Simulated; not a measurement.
Here is a calculation.

input.yaml

```yaml
crystal:
  lattice:
    - [3.63966418, 0.0, 0.0]
    - [-1.81983209, 3.1520416411, 0.0]
    - [0.0, 0.0, 6.05556247]
  atoms:
    - { symbol: Hf, position: [0.0, 0.0, 0.0] }
    - { symbol: S, position: [0.3333333333, 0.6666666667, 0.23604795] }
    - { symbol: S, position: [0.6666666667, 0.3333333333, 0.76395205] }
hamiltonian:
  xc: pbesol
  pseudopotentials: { kind: paw_fr }
magnetization:
  noncollinear: true
  spin_orbit: true
kpoints:
  mp_grid: { grid: [6, 6, 4] }
  band_path:
    path:
      - [[0.0, 0.0, 0.0], [0.5, 0.0, 0.0], [0.3333333333, 0.3333333333, 0.0], [0.0, 0.0, 0.0], [0.0, 0.0, 0.5], [0.5, 0.0, 0.5], [0.3333333333, 0.3333333333, 0.5], [0.0, 0.0, 0.5]]
      - [[0.5, 0.0, 0.5], [0.5, 0.0, 0.0]]
      - [[0.3333333333, 0.3333333333, 0.0], [0.3333333333, 0.3333333333, 0.5]]
    npoints: 14
scf:
  occupations: { method: fermi_dirac, width: 0.05 }
  n_extra_bands: 7
output:
  forces: true
  stress: true
  eigenvalues: true
  fatbands: true
```

Potentials or basis: built-in PAW.

Run with:

```sh
$ dft run input.yaml --threads 2 --pin off --max-ram 5632MiB --backend cpu --events-out ev --progress --plain --runs-dir out
```

Task: Estimate the pressure.

Result: -1.5 GPa.

Task: Estimate the band gap on the k mesh.

Result: 1.05 eV, indirect (least direct gap 1.86 eV).

Stress tensor (GPa, compression positive):
```
-2.07  0.00  0.00
 0.00 -2.07  0.00
 0.00  0.00 -0.49
```

Caveat: this functional lacks dispersion, which binds the layers, so the pressure and a relaxed spacing across them are unreliable; the PAW data sets come from PBE, with cores solved anew for the run's functional, which leaves a small shift of forces and pressure.

**Measured values to compare with.**

From “Stress-Tuned Optical Transitions in Layered 1T-MX2 (M= Hf, Zr, Sn; X= S, Se) Crystals”, 2022, arxiv:2210.12074, for a bulk crystal of HfS2: band gap 1.96 eV (indirect).

Measured gap of HfS2: 1.96 eV (indirect; quoted in “Stress-Tuned Optical Transitions in Layered 1T-MX2 (M= Hf, Zr, Sn; X= S, Se) Crystals”, 2022, arxiv:2210.12074). This calculation gives 1.05 eV (-0.91 eV). The value is that of PBEsol, without temperature or zero-point motion. Semilocal functionals fall short of measured gaps as a rule. The cell is a database's relaxed one, not the measured one, which moves gaps too.

The PBEsol band structure with spin-orbit coupling behind this (3 atoms in its input) needed 47 s of wall time on 2 threads of Arm Neoverse V2, with a peak memory of 0.67 GiB. The host was shared, so the time is rough. The program was a development build.
